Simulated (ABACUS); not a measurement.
BaBrF:

```xyz
6
Lattice="4.5080 0.0000 0.0000 0.0000 4.5080 0.0000 0.0000 0.0000 7.4410" Properties=species:S:1:pos:R:3 pbc="T T T"
Ba    0.0000    2.2540    6.0190
Ba    2.2540    0.0000    1.4220
Br    0.0000    2.2540    2.6066
Br    2.2540    0.0000    4.8344
F     2.2540    2.2540    0.0000
F     0.0000    0.0000    0.0000
```

Base run:

| Quantity | Value |
| --- | --- |
| Program | ABACUS 3.10.1 |
| Functional | PBEsol |
| Potentials or basis | GBRV ultrasoft 1.5 PBEsol |
| Cutoff | 544 eV |
| Density cutoff | 4354 eV |
| Basis | plane waves |
| k mesh | 5 × 5 × 3 |
| Occupations | fermi-dirac, width 0.05 eV |
| Spin | no spin polarisation |

Its results: band gap on the k mesh 4.73 eV, direct; pressure -1.0 GPa; largest force 0.009 eV/Å.

Problem. The run is repeated on the same cell with these changes: functional from PBEsol to LDA; potentials or basis from GBRV ultrasoft 1.5 PBEsol to GBRV ultrasoft 1.5 LDA. What comes out?

Solution. Band gap on the k mesh 4.62 eV, direct; pressure -3.1 GPa; largest force 0.127 eV/Å.

Caveats: there are fewer bands than atomic start orbitals, so a level may be missed at k points of high symmetry; spin-orbit coupling is left out, which moves the levels of the heavy elements; an odd mesh through Γ misses points on the zone boundary, where band edges often lie.

Wall-clock times with 6 atoms in the input: PBEsol band structure, 2.7 min on 4 MPI ranks of AMD EPYC 9R45 (Zen 5); LDA band structure, 3.1 min on 4 MPI ranks of Intel Xeon 6975P-C (Granite Rapids). Launch command: `OMP_NUM_THREADS=1 mpirun -np 4 abacus > log`. This isn't a like-for-like benchmark. The hosts were shared, so the times are rough.
